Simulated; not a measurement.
# NiS: searching below the plain SCF, part 2 of 3

Plain starts of NiS have been run. Do the further runs listed below go lower? The cell (8 atoms) is NiS in its deposited structure (space group P6_3/mmc, primitive cell doubled). Source: COD entry 1538624; the sample's temperature and pressure aren't taken into account.

DFT r2SCAN, PAW, plane waves, scalar-relativistic. The steps go on from the part before.

## 4. The moments typed in its input, symmetry off, plain SCF

Contents of input.yaml:

```yaml
crystal:
  lattice:
    - [-3.43000124, 0.0, -5.34]
    - [1.71500062, -2.97046821, 0.0]
    - [-3.43000124, 0.0, 5.34]
  atoms:
    - { symbol: S, position: [0.70833333, 0.33333333, 0.95833333] }
    - { symbol: S, position: [0.20833333, 0.33333333, 0.45833333] }
    - { symbol: S, position: [0.79166667, 0.66666667, 0.54166667] }
    - { symbol: S, position: [0.29166667, 0.66666667, 0.04166667] }
    - { symbol: Ni, position: [0.0, 0.0, 0.0], spin: 2.0 }
    - { symbol: Ni, position: [0.5, 0.0, 0.5], spin: 2.0 }
    - { symbol: Ni, position: [0.75, 0.0, 0.25], spin: 2.0 }
    - { symbol: Ni, position: [0.25, 0.0, 0.75], spin: 2.0 }
  symmetry: { detect: false, time_reversal: true }
magnetization:
  spin_polarized: true
hamiltonian:
  xc: r2scan
  pseudopotentials: { kind: paw }
basis:
  ecutwfc: 500
kpoints:
  mp_grid: { grid: [3, 6, 3] }
scf:
  occupations: { method: fermi_dirac, width: 0.1 }
  lower_state_search: "off"
output:
  forces: true
  stress: true
  write_density: true
  write_potential: true
  elf: true
  volumetric_format: npy
```

Started as:

```sh
dft run input.yaml --threads 2 --pin off --max-ram 5120MiB --backend cpu --events-out ev --progress --plain --runs-dir out
```

The log of the run:

```text
[... 13 lines as in an earlier run ...]
Symmetry: 1 space group operations
k-points: 28 of 54 (time reversal used)
[... 8 lines as in an earlier run ...]
Starting moments: Σ|m| = 8 μB on 4 of 8 sites
[... 2 lines as in an earlier run ...]
SCF iter   1: F=-26994.583849 eV  HF=-27006.312877 eV  |F-HF|=1.17e1  |Δ(HF+E_count)|=         —  Δρ=1.80e-1 (↑4.45e-2 ↓1.80e-1)  dr2=1.74e1  dr2_τ=1.52e-1  dr2_m=1.19e1  M=2.923 μB ∫|m|=3.067 μB  β_m=0.30  ethr=3.10e-3  ⟨swp⟩=6.3  Hψ=14086  notcnv=0  defer=14
preconditioner: auto → Kerker (q_TF=auto, 2.672 Å⁻¹)  [metal: Δε(μ)=0.019 eV  Ē_g=10.525 eV  σ=0.100 eV  W_gap=0.05  n_scr=38 (ndim 8)  ℏωp=28.5 eV  f_vac=0.000  D(μ)=5.84/eV (n_scr^D=46)]
[... 1 line as in an earlier run ...]
SCF iter   2: F=-27006.097234 eV  HF=-27005.459825 eV  |F-HF|=6.37e-1  |Δ(HF+E_count)|=   8.53e-1  Δρ=7.56e-2 (↑7.56e-2 ↓6.09e-2)  dr2=8.23e-1  dr2_τ=5.14e-2  dr2_m=4.17e0  M=5.254 μB ∫|m|=5.295 μB  β_m=0.88  ethr=3.10e-3  ⟨swp⟩=3.5  Hψ=7876  notcnv=0  defer=262
Mixer restart at iter 2: flushing history
spin-set hold released at iteration 2 (the charge has settled, or the pull on large starting moments outlasts its swing): the magnetisation degrees of freedom join the quasi-Newton model from the next iteration; the mixer history was flushed
SCF iter   3: F=-27006.802067 eV  HF=-27005.098256 eV  |F-HF|=1.70e0  |Δ(HF+E_count)|=   3.62e-1  Δρ=3.87e-2 (↑1.76e-2 ↓3.87e-2)  dr2=8.93e-1  dr2_τ=9.63e-3  dr2_m=5.28e-1  M=4.634 μB ∫|m|=4.799 μB  β_m=1.20  ethr=8.58e-4  ⟨swp⟩=2.5  Hψ=7818  notcnv=0  defer=261  κ⁻¹=1.0e0(r=1)
SCF iter   4: F=-27007.082215 eV  HF=-27004.776243 eV  |F-HF|=2.31e0  |Δ(HF+E_count)|=   3.22e-1  Δρ=1.44e-2 (↑1.44e-2 ↓1.33e-2)  dr2=3.53e-1  dr2_τ=3.95e-3  dr2_m=1.47e-2  M=4.669 μB ∫|m|=4.879 μB  β_m=1.20  ethr=8.58e-4  ⟨swp⟩=2.1  Hψ=4556  notcnv=0  defer=261  κ⁻¹=2.3e-1(r=2)
SCF iter   5: F=-27007.153021 eV  HF=-27006.224316 eV  |F-HF|=9.29e-1  |Δ(HF+E_count)|=    1.45e0  Δρ=1.36e-2 (↑9.84e-3 ↓1.36e-2)  dr2=2.74e-1  dr2_τ=2.00e-3  dr2_m=2.40e-2  M=4.633 μB ∫|m|=4.797 μB  β_m=1.20  ethr=3.68e-4  ⟨swp⟩=2.0  Hψ=5826  notcnv=0  defer=261  κ⁻¹=5.3e-3(r=3)
SCF iter   6: F=-27007.272220 eV  HF=-27007.266269 eV  |F-HF|=5.95e-3  |Δ(HF+E_count)|=    1.04e0  Δρ=4.16e-3 (↑4.15e-3 ↓4.16e-3)  dr2=4.87e-2  dr2_τ=2.88e-4  dr2_m=1.53e-3  M=4.501 μB ∫|m|=4.547 μB  β_m=1.20  ethr=2.85e-4  ⟨swp⟩=2.0  Hψ=6933  notcnv=0  defer=265  κ⁻¹=9.4e-4(r=4)
SCF iter   7: F=-27007.280674 eV  HF=-27007.251096 eV  |F-HF|=2.96e-2  |Δ(HF+E_count)|=   1.52e-2  Δρ=4.05e-3 (↑2.63e-3 ↓4.05e-3)  dr2=2.17e-2  dr2_τ=1.62e-4  dr2_m=9.61e-4  M=4.382 μB ∫|m|=4.411 μB  β_m=1.20  ethr=5.07e-5  ⟨swp⟩=2.0  Hψ=6239  notcnv=0  defer=261  κ⁻¹=5.0e-4(r=5)
SCF iter   8: F=-27007.286194 eV  HF=-27007.276259 eV  |F-HF|=9.94e-3  |Δ(HF+E_count)|=   2.52e-2  Δρ=2.43e-3 (↑1.68e-3 ↓2.43e-3)  dr2=7.15e-3  dr2_τ=8.16e-5  dr2_m=4.37e-4  M=4.333 μB ∫|m|=4.362 μB  β_m=1.20  ethr=2.26e-5  ⟨swp⟩=2.1  Hψ=3700  notcnv=0  defer=261  κ⁻¹=4.7e-4(r=6)
SCF iter   9: F=-27007.289011 eV  HF=-27007.285984 eV  |F-HF|=3.03e-3  |Δ(HF+E_count)|=   9.73e-3  Δρ=1.17e-3 (↑9.55e-4 ↓1.17e-3)  dr2=1.94e-3  dr2_τ=2.94e-5  dr2_m=5.42e-5  M=4.302 μB ∫|m|=4.334 μB  β_m=1.20  ethr=7.45e-6  ⟨swp⟩=2.1  Hψ=4749  notcnv=0  defer=261  κ⁻¹=2.0e-4(r=7)
SCF iter  10: F=-27007.289715 eV  HF=-27007.289202 eV  |F-HF|=5.12e-4  |Δ(HF+E_count)|=   3.22e-3  Δρ=1.13e-3 (↑4.44e-4 ↓1.13e-3)  dr2=1.75e-3  dr2_τ=7.82e-6  dr2_m=3.07e-4  M=4.267 μB ∫|m|=4.304 μB  β_m=1.20  ethr=2.02e-6  ⟨swp⟩=2.0  Hψ=6094  notcnv=0  defer=261  κ⁻¹=3.7e-5(r=8)
SCF iter  11: F=-27007.289843 eV  HF=-27007.289973 eV  |F-HF|=1.30e-4  |Δ(HF+E_count)|=   7.70e-4  Δρ=1.26e-3 (↑3.84e-4 ↓1.26e-3)  dr2=1.84e-3  dr2_τ=5.75e-6  dr2_m=4.70e-4  M=4.236 μB ∫|m|=4.274 μB  β_m=1.20  ethr=1.82e-6  ⟨swp⟩=1.4  Hψ=3929  notcnv=0  defer=261  κ⁻¹=8.1e-5(r=8)
SCF iter  12: F=-27007.290695 eV  HF=-27007.290529 eV  |F-HF|=1.66e-4  |Δ(HF+E_count)|=   5.56e-4  Δρ=7.73e-4 (↑4.12e-4 ↓7.73e-4)  dr2=5.26e-4  dr2_τ=3.50e-6  dr2_m=2.66e-4  M=4.200 μB ∫|m|=4.237 μB  β_m=1.20  ethr=1.82e-6  ⟨swp⟩=2.4  Hψ=5075  notcnv=0  defer=261  κ⁻¹=1.3e-4(r=8)
SCF iter  13: F=-27007.291311 eV  HF=-27007.290517 eV  |F-HF|=7.94e-4  |Δ(HF+E_count)|=   1.14e-5  Δρ=3.39e-4 (↑3.39e-4 ↓2.30e-4)  dr2=6.36e-5  dr2_τ=1.07e-6  dr2_m=1.77e-5  M=4.148 μB ∫|m|=4.183 μB  β_m=1.20  ethr=5.48e-7  ⟨swp⟩=2.0  Hψ=5193  notcnv=0  defer=261  κ⁻¹=4.6e-5(r=8)
SCF iter  14: F=-27007.291438 eV  HF=-27007.290762 eV  |F-HF|=6.76e-4  |Δ(HF+E_count)|=   2.44e-4  Δρ=2.08e-4 (↑2.08e-4 ↓1.79e-4)  dr2=3.43e-5  dr2_τ=2.07e-7  dr2_m=2.64e-5  M=4.133 μB ∫|m|=4.168 μB  β_m=1.20  ethr=6.63e-8  ⟨swp⟩=2.0  Hψ=6037  notcnv=0  defer=261  κ⁻¹=2.4e-4(r=8)
SCF iter  15: F=-27007.291683 eV  HF=-27007.291456 eV  |F-HF|=2.27e-4  |Δ(HF+E_count)|=   6.94e-4  Δρ=1.98e-4 (↑1.98e-4 ↓5.77e-5)  dr2=1.97e-5  dr2_τ=8.76e-8  dr2_m=1.20e-5  M=4.093 μB ∫|m|=4.128 μB  β_m=1.20  ethr=3.57e-8  ⟨swp⟩=2.4  Hψ=6310  notcnv=0  defer=261  κ⁻¹=5.4e-4(r=8)
SCF iter  16: F=-27007.291650 eV  HF=-27007.291277 eV  |F-HF|=3.73e-4  |Δ(HF+E_count)|=   1.79e-4  Δρ=1.53e-4 (↑1.53e-4 ↓1.37e-4)  dr2=1.09e-5  dr2_τ=1.34e-7  dr2_m=1.83e-5  M=4.099 μB ∫|m|=4.134 μB  β_m=1.20  ethr=2.05e-8  ⟨swp⟩=2.0  Hψ=5925  notcnv=0  defer=261  κ⁻¹=7.5e-5(r=8)
SCF iter  17: F=-27007.291800 eV  HF=-27007.291628 eV  |F-HF|=1.72e-4  |Δ(HF+E_count)|=   3.51e-4  Δρ=1.26e-4 (↑1.23e-4 ↓1.26e-4)  dr2=8.08e-6  dr2_τ=6.74e-8  dr2_m=1.31e-5  M=4.064 μB ∫|m|=4.099 μB  β_m=1.20  ethr=1.13e-8  ⟨swp⟩=2.6  Hψ=6637  notcnv=0  defer=261  κ⁻¹=1.4e-4(r=8)
SCF iter  18: F=-27007.291880 eV  HF=-27007.291781 eV  |F-HF|=9.93e-5  |Δ(HF+E_count)|=   1.53e-4  Δρ=1.18e-4 (↑8.33e-5 ↓1.18e-4)  dr2=4.13e-6  dr2_τ=4.38e-8  dr2_m=9.31e-6  M=4.040 μB ∫|m|=4.075 μB  β_m=1.20  ethr=8.41e-9  ⟨swp⟩=2.2  Hψ=6098  notcnv=0  defer=261  κ⁻¹=2.5e-4(r=8)
SCF iter  19: F=-27007.291939 eV  HF=-27007.291893 eV  |F-HF|=4.63e-5  |Δ(HF+E_count)|=   1.13e-4  Δρ=1.01e-4 (↑4.33e-5 ↓1.01e-4)  dr2=5.47e-6  dr2_τ=3.32e-8  dr2_m=4.26e-6  M=4.015 μB ∫|m|=4.049 μB  β_m=1.20  ethr=4.30e-9  ⟨swp⟩=3.1  Hψ=7208  notcnv=0  defer=261  κ⁻¹=2.9e-4(r=8)
SCF iter  20: F=-27007.291951 eV  HF=-27007.291912 eV  |F-HF|=3.91e-5  |Δ(HF+E_count)|=   1.91e-5  Δρ=7.17e-5 (↑4.79e-5 ↓7.17e-5)  dr2=1.70e-6  dr2_τ=2.50e-8  dr2_m=2.98e-6  M=4.010 μB ∫|m|=4.044 μB  β_m=1.20  ethr=4.30e-9  ⟨swp⟩=2.2  Hψ=5236  notcnv=0  defer=261  κ⁻¹=4.0e-4(r=8)
SCF iter  21: F=-27007.291973 eV  HF=-27007.291955 eV  |F-HF|=1.83e-5  |Δ(HF+E_count)|=   4.26e-5  Δρ=4.69e-5 (↑3.45e-5 ↓4.69e-5)  dr2=8.48e-7  dr2_τ=1.45e-8  dr2_m=1.30e-6  M=3.996 μB ∫|m|=4.030 μB  β_m=1.20  ethr=1.77e-9  ⟨swp⟩=2.6  Hψ=6599  notcnv=0  defer=261  κ⁻¹=1.2e-3(r=8)
SCF iter  22: F=-27007.291991 eV  HF=-27007.291986 eV  |F-HF|=4.11e-6  |Δ(HF+E_count)|=   3.14e-5  Δρ=2.67e-5 (↑2.08e-5 ↓2.67e-5)  dr2=7.30e-7  dr2_τ=7.18e-9  dr2_m=2.87e-7  M=3.979 μB ∫|m|=4.013 μB  β_m=1.20  ethr=8.84e-10  ⟨swp⟩=3.0  Hψ=7540  notcnv=0  defer=261  κ⁻¹=9.6e-4(r=8)
SCF iter  23: F=-27007.291998 eV  HF=-27007.291996 eV  |F-HF|=2.15e-6  |Δ(HF+E_count)|=   9.25e-6  Δρ=1.78e-5 (↑1.58e-5 ↓1.78e-5)  dr2=3.63e-7  dr2_τ=5.80e-9  dr2_m=4.55e-9  M=3.960 μB ∫|m|=3.994 μB  β_m=1.20  ethr=7.60e-10  ⟨swp⟩=3.0  Hψ=8211  notcnv=0  defer=261  κ⁻¹=8.2e-4(r=8)
SCF iter  24: F=-27007.291996 eV  HF=-27007.291995 eV  |F-HF|=7.68e-7  |Δ(HF+E_count)|=   2.85e-7  Δρ=1.98e-5 (↑8.84e-6 ↓1.98e-5)  dr2=2.36e-7  dr2_τ=2.59e-9  dr2_m=1.12e-7  M=3.969 μB ∫|m|=4.002 μB  β_m=1.20  ethr=3.79e-10  ⟨swp⟩=3.0  Hψ=7235  notcnv=0  defer=261  κ⁻¹=2.0e-3(r=8)
SCF iter  25: F=-27007.291998 eV  HF=-27007.291998 eV  |F-HF|=1.87e-7  |Δ(HF+E_count)|=   2.36e-6  Δρ=1.01e-5 (↑8.81e-6 ↓1.01e-5)  dr2=1.68e-7  dr2_τ=1.17e-9  dr2_m=1.45e-9  M=3.961 μB ∫|m|=3.994 μB  β_m=1.20  ethr=2.46e-10  ⟨swp⟩=3.0  Hψ=7537  notcnv=0  defer=261  κ⁻¹=2.3e-3(r=8)
SCF iter  26: F=-27007.291998 eV  HF=-27007.291998 eV  |F-HF|=1.33e-7  |Δ(HF+E_count)|=   1.44e-7  Δρ=5.24e-6 (↑5.13e-6 ↓5.24e-6)  dr2=1.91e-8  dr2_τ=4.69e-10  dr2_m=1.64e-9  M=3.961 μB ∫|m|=3.994 μB  ethr=1.04e-10  ⟨swp⟩=12.0  Hψ=25605  notcnv=0
SCF 1 converged in 26 iterations: F = -27007.291998 eV  dr2 = 1.91e-8
[... 1 line as in an earlier run ...]
SCF converged after 26 iterations
Magnetization: 3.9606 μB (49.9803 up, 46.0197 down)
Absolute magnetization: 3.9936 μB (∫|ρ↑−ρ↓|, with the PAW one-centre terms)
Spin contamination: 0.0837 ħ² per cell (⟨S²⟩ above its minimum at these occupations)
Per-site moments (μB) at R_I (Å): [(0.1408609140469646, 0.985163749732411), (0.14086111599381282, 0.985163749732411), (0.14086127689851277, 0.985163749732411), (0.14086074187760347, 0.985163749732411), (0.8132567297452273, 0.985163749732411), (0.8132631257912117, 0.985163749732411), (0.8132571752881029, 0.985163749732411), (0.8132542818760758, 0.985163749732411)]
Free energy (F): -27007.291998 eV
Harris-Foulkes:  -27007.291998 eV  (|F-HF|=1.33e-7)
Internal energy: -27007.104313 eV  (E = F + TS)
E sigma→0 (E₀):  -27007.198156 eV
Entropy (-TS):   -0.187685 eV (-23.461 meV/atom)
Fermi energy:    12.842821 eV
--- Per-component energies (eV) ---
  E_band       = -1515.569430
  E_kinetic    = 1556.103915
  E_local      = -17992.807807  (includes V_loc(G=0)·N_el)
  E_nonlocal   = 2703.237190
  E_hartree    = 7652.535708
  E_xc         = -679.135948
  E_vxc        = -838.707676  (∫ρ·V_xc dr)
  E_paw        = -9035.516245  (= ΣΔE_a)
  E_vpaw       = -2298.456398  (= ΣTr[D̂ρ^β])
  E_aug_tail   = 0.000982  (compensation charges beyond the density's cutoff)
  E_vtau       = 49.979154  (kinetic-family band-sum trace: ∫τ·v_τ [+ j·A + Jᵃ·Aᵃ] dr)
  E_ewald      = -11209.882767
  E_core_change = -1.639341  (= ΣΔE_core)
  E_smearing   = -0.187685  (= −TS)
  E_closure    = -0.000000  (closes the sum)
  Σ components = -27007.291998   (vs F -27007.291998, Δ=0.00e0)
--- Forces (eV/Å), atoms counted from 1 ---
  atom   1  S     -0.00000098    -0.00868411    -0.00000137
  atom   2  S      0.00000085    -0.00868295    -0.00000222
  atom   3  S     -0.00000250     0.00868190     0.00000197
  atom   4  S      0.00000263     0.00868515     0.00000162
  atom   5  Ni    -0.00000030    -0.00000019    -0.00000028
  atom   6  Ni     0.00000030     0.00000018     0.00000028
  atom   7  Ni     0.00000073     0.00000045    -0.00000070
  atom   8  Ni    -0.00000073    -0.00000043     0.00000070
  max |Σ_I F_I| component: 1.08e-8 eV/Å
--- Stress (GPa, compression-positive) ---
       -0.356308      -0.000001      -0.000000
       -0.000001      -0.315420      -0.000002
       -0.000000      -0.000002      -1.018208
  P = ⅓ Tr σ = -0.5633 GPa (-5.633 kbar)
--- Band table (eV; the first three rows and the last of 56) ---
  k-point 0 ↑: bands = ["-95.1078", "-95.1055", "-95.1055", "-95.1036", "-54.0638", "-54.0413", "-54.0413", "-54.0372", "-54.0372", "-54.0370", "-54.0322", "-54.0263", "-54.0196", "-54.0144", "-54.0144", "-53.9995", "-3.6168", "-1.4005", "-1.4005", "-1.3102", "4.8037", "5.1969", "5.1969", "7.3987", "7.4155", "7.9265", "7.9265", "8.0634", "8.0634", "9.1214", "9.5937", "9.6186", "9.7432", "9.7440", "9.9030", "9.9030", "10.4665", "10.4665", "10.5408", "10.5433", "10.6663", "10.6663", "11.1066", "11.1106", "11.6891", "11.7507", "11.8538", "11.8538", "12.5225", "12.5225", "13.7531", "13.7685", "16.6081", "16.6081", "16.9035", "17.6857", "19.5085", "19.5085", "19.9122", "19.9132", "22.9017", "22.9017", "23.1983"]
  k-point 1 ↑: bands = ["-95.1074", "-95.1066", "-95.1046", "-95.1039", "-54.0605", "-54.0518", "-54.0379", "-54.0374", "-54.0354", "-54.0331", "-54.0326", "-54.0278", "-54.0193", "-54.0179", "-54.0083", "-54.0021", "-3.1754", "-2.1027", "-1.4565", "-1.4159", "5.5061", "5.6935", "6.0980", "7.3819", "7.5245", "7.7150", "7.9621", "8.1559", "8.3064", "8.3588", "8.9060", "9.0708", "9.4834", "9.5423", "9.7984", "10.0765", "10.1551", "10.3995", "10.4285", "10.4768", "10.7579", "10.9143", "11.0196", "11.4401", "11.4709", "11.5029", "11.5693", "11.9817", "12.6691", "12.6852", "12.8551", "13.4899", "16.8804", "17.7716", "18.2284", "18.8695", "20.0619", "20.0915", "20.5855", "20.7246", "21.0364", "21.3199", "21.8620"]
  k-point 2 ↑: bands = ["-95.1077", "-95.1055", "-95.1055", "-95.1036", "-54.0638", "-54.0413", "-54.0413", "-54.0373", "-54.0373", "-54.0372", "-54.0324", "-54.0268", "-54.0203", "-54.0144", "-54.0144", "-53.9997", "-3.2774", "-1.4180", "-1.4180", "-1.2162", "5.2217", "5.5799", "5.5799", "7.2548", "7.4328", "7.4549", "7.4549", "8.0502", "8.0502", "8.3924", "9.0174", "9.3021", "9.3445", "9.6836", "9.9764", "9.9764", "10.3743", "10.3743", "10.4938", "10.5573", "10.6302", "10.6302", "10.6784", "11.1486", "11.1872", "11.1872", "11.6222", "12.4093", "12.6738", "13.0857", "13.0857", "13.6030", "17.7368", "17.7368", "18.0818", "18.9604", "20.0050", "20.1361", "20.1361", "20.4896", "21.1950", "21.3755", "21.3755"]
  k-point 27 ↓: bands = ["-93.7201", "-93.7194", "-93.7172", "-93.7163", "-52.7311", "-52.7212", "-52.6933", "-52.6842", "-52.6842", "-52.6824", "-52.6808", "-52.6801", "-52.6792", "-52.6776", "-52.6775", "-52.6757", "-2.6689", "-1.6523", "-1.4543", "-0.8545", "5.5421", "6.4613", "6.6113", "7.5781", "8.0013", "8.1624", "8.3274", "8.3360", "8.6619", "8.6732", "9.1614", "9.4240", "10.2250", "10.4000", "10.6933", "10.8002", "10.9510", "11.0100", "11.0488", "11.1927", "11.2701", "11.4941", "11.7560", "11.8411", "12.2025", "12.8135", "13.1523", "13.2939", "13.6518", "13.7405", "14.2833", "14.4020", "17.2617", "18.7185", "19.1146", "19.2723", "19.4143", "20.2228", "20.7564", "21.1664", "21.2300", "21.8810", "21.9045"]
```

It took 2.1 min on 2 threads of Arm Neoverse V2, shared host; peak memory 0.8 GiB.

The state reached is ferromagnetic, site moments Ni5 0.81, Ni6 0.81, Ni7 0.81, Ni8 0.81 μB, total 3.96 μB per cell, no gap on the k-mesh. It lies 122 meV/atom above the lowest state so far (step 1).

## 5. The moments typed in its input, standard search for lower states

input.yaml, as its differences from that of step 4:

```diff
@@ -14,3 +14,2 @@
     - { symbol: Ni, position: [0.25, 0.0, 0.75], spin: 2.0 }
-  symmetry: { detect: false, time_reversal: true }
 magnetization:
@@ -26,3 +25,3 @@
   occupations: { method: fermi_dirac, width: 0.1 }
-  lower_state_search: "off"
+  lower_state_search: standard
 output:
```

Started as:

```sh
dft run input.yaml --threads 2 --pin off --max-ram 5120MiB --backend cpu --events-out ev --progress --plain --runs-dir out
```

The log of the run, cut to the lines that bear on the results:

```text
[... 1 line as in an earlier run ...]
the run goes by scf.lower_state_search standard: where its kind and settings allow, a search for a lower-energy state can add stability tests and further SCF calculations, which can take several times, in some runs tens of times, as long as the SCF (see the manual's entry of the key); [...]
[... 23 lines as in an earlier run ...]
Starting moments: Σ|m| = 8 μB on 4 of 8 sites
[... 3 lines as in an earlier run ...]
[...]
WARN: the input gives starting moments of one sign, and an SCF from antiferromagnetic starting moments (0.00, 0.00, 0.00, 0.00, -2.00, -2.00, 2.00, 2.00 Bohr magnetons, atom by atom) closed 979.24 meV lower in free energy than the state that the run had reached (-27007.291998 eV): every [...]
[... 1 line as in an earlier run ...]
SCF converged after 16 iterations
Magnetization: -0.0000 μB (48.0000 up, 48.0000 down)
Absolute magnetization: 5.5379 μB (∫|ρ↑−ρ↓|, with the PAW one-centre terms)
Spin contamination: 2.8314 ħ² per cell (⟨S²⟩ above its minimum at these occupations)
[...]
Free energy (F): -27008.271240 eV
[...]
E sigma→0 (E₀):  -27008.267507 eV
Entropy (-TS):   -0.007466 eV (-0.933 meV/atom)
Fermi energy:    12.941797 eV
[... 37 lines left out: energy terms, forces, stress, bands ...]
```

Caution: the run may have ended on a state that is not the lowest.

Run time: 1.8 min. Hardware: 2 threads of Arm Neoverse V2, shared host; peak memory 0.93 GiB.

This is the state of step 1 again (antiferromagnetic), after 37 iterations.

(Part 2 of 3 ends here.)
